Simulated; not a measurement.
AgCl (Chlorargyrite):

```
CELL_PARAMETERS angstrom
0.00000 2.73500 2.73500
2.73500 0.00000 2.73500
2.73500 2.73500 0.00000
ATOMIC_POSITIONS crystal
Ag 0.00000 0.00000 0.00000
Cl 0.50000 0.50000 0.50000
```

Base run:

| Property | Result |
| --- | --- |
| Program | unnamed code |
| Functional | PBEsol |
| Potentials or basis | all-electron LAPW, non-relativistic |
| Cutoff | 217 eV |
| Density cutoff | 869 eV |
| Basis error allowed | 0.001 eV/atom |
| k mesh | 8 × 8 × 8 |
| Occupations | fermi-dirac, width 0.05 eV |
| Spin | no spin polarisation |

Its results: band gap on the k mesh 1.49 eV, indirect (least direct gap 3.75 eV); pressure 1.5 GPa.

**Question.** After a change of settings the same cell gave: band gap on the k mesh 0.73 eV, indirect (least direct gap 3.18 eV); pressure -0.7 GPa. Which change was it?
A. functional from PBEsol to r2SCAN; potentials or basis from all-electron LAPW, non-relativistic to all-electron LAPW, scalar-relativistic
B. functional from PBEsol to PBE; potentials or basis from all-electron LAPW, non-relativistic to all-electron LAPW, scalar-relativistic
C. potentials or basis from all-electron LAPW, non-relativistic to all-electron LAPW, inner shells corrected to Dirac's equation
D. functional from PBEsol to LDA; potentials or basis from all-electron LAPW, non-relativistic to all-electron LAPW, scalar-relativistic

**Answer.** C.

Caveats: relativity is left out, which matters for the heavier elements (some runs).

Not every run made on this cell is shown here.

Cost: 11 timed runs behind this (inputs of 2 atoms) took 2 to 10 s of wall time each (median 3.9 s), on 1 to 2 threads of various AMD EPYC, Arm Neoverse and Intel Xeon processors. Of these: PBEsol single point, 2 s on 2 threads; PBE single point, 3.1 s on one thread; PBEsol band structure (3 runs), 7.4 to 10 s each on one thread; r2SCAN band structure, 9.9 s on one thread. The times give a sense of scale, and aren't a controlled comparison. The hosts were shared, and the program was a development build.
